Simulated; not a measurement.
The system is Pb.

```
Pb
1.0
    -1.97966    1.97966    1.97966
     1.97966   -1.97966    1.97966
     1.97966    1.97966   -1.97966
Pb
1
Direct
  0.00000 0.00000 0.00000
```

This isn't the form of Pb at room conditions, which is fcc.

Base run:

* Program: an electronic-structure code
* Functional: r2SCAN
* Potentials or basis: all-electron LAPW, scalar-relativistic
* Cutoff: 163 eV (chosen from the basis error)
* Basis error allowed: 0.001 eV/atom
* k mesh: 9 × 9 × 9
* Occupations: fermi-dirac, width 0.05 eV
* Spin: no spin polarisation

Its results: pressure -0.4 GPa.

Q: The run is repeated on the same cell with these changes: functional from r2SCAN to LDA. What comes out?

A: Pressure -3.4 GPa.

Wall times: LDA band structure, 4.5 s; r2SCAN band structure, 5.7 s. They ran on one thread of Intel Xeon Platinum 8488C (Sapphire Rapids). This isn't a like-for-like benchmark. The hosts were shared, and the program was a development build.
